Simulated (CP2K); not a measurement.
# ZrSnTe: equation of state with PBEsol

The system is ZrSnTe.

```
Te Sn Zr
1.0
     4.09708    0.00000    0.00000
     0.00000    4.09708    0.00000
     0.00000    0.00000    8.78584
Te Sn Zr
2 2 2
Direct
  0.00000 0.50000 0.38059
  0.50000 0.00000 0.61941
  0.50000 0.50000 0.00000
  0.00000 0.00000 0.00000
  0.00000 0.50000 0.73643
  0.50000 0.00000 0.26357
```

The cell comes from a database or a generator and needn't be the stable form of this composition.

- Program: CP2K 2026.2
- Task: equation of state
- Functional: PBEsol
- Potentials or basis: POTENTIAL_UZH Te GTH-PBE-q6, Sn GTH-PBE-q4, Zr GTH-PBE-q12; TZVP-MOLOPT-PBE-GTH basis
- Density cutoff: 6123 eV
- k mesh: 7 × 7 × 3
- Occupations: fermi-dirac, width 0.05 eV
- Spin: no spin polarisation
- SCF solver: diagonalisation with k points
- Quickstep method: GPW
- EPS_DEFAULT: 1.0E-10
- EPS_SCF: 1.0E-6
- MAX_SCF: 100
- SCF_GUESS: ATOMIC
- k points reduced by the point group: yes
- Mesh centred on Gamma: yes
- CHOLESKY: OFF
- EPS_EIGVAL: 1.0E-7
- MIXING METHOD: BROYDEN_MIXING
- MIXING ALPHA: 0.4
- NBUFFER: 8
- NGRIDS: 4
- Basis sets: Te TZVP-MOLOPT-PBE-GTH-q6, Sn TZVP-MOLOPT-PBE-GTH-q4, Zr TZVP-MOLOPT-PBE-GTH-q12
- Potentials: Te GTH-PBE-q6 of POTENTIAL_UZH, Sn GTH-PBE-q4 of POTENTIAL_UZH, Zr GTH-PBE-q12 of POTENTIAL_UZH
- ADDED_MOS: [24]
- REL_CUTOFF (Ry): 60 Ry
- MIXING BETA (1/bohr): 1.5 1/bohr
- CUTOFF of the grids: 450 Ry

The equilibrium volume is 24.47 Å³/atom, the bulk modulus at fixed shape and positions is 89 GPa and the pressure derivative of the bulk modulus is 4.5.

Energy against volume, from the lowest point:
| volume (Å³/atom) | energy (meV/atom) |
| --- | --- |
| 23.105 | 23.47 |
| 23.597 | 9.19 |
| 24.088 | 1.60 |
| 24.580 | 0.00 |
| 25.072 | 3.75 |
| 25.563 | 12.31 |
| 26.055 | 25.15 |

All runs of the series together: 7.1 min on 3 threads of AMD EPYC 7571, on a shared host.

Caveat: with these potentials and basis sets, volumes of gold and of layered tellurides can stand 1.5 % and more from those of plane-wave programs; the cell was scaled at fixed shape and fractional positions, which overstates the stiffness of a crystal with free parameters, most of all of layers and chains; the potentials were made for another functional, which shifts forces and pressure; the basis of atomic orbitals isn't converged, which shifts pressures, moduli and gaps. The run has no spin-orbit coupling, so splittings on Te are missing.
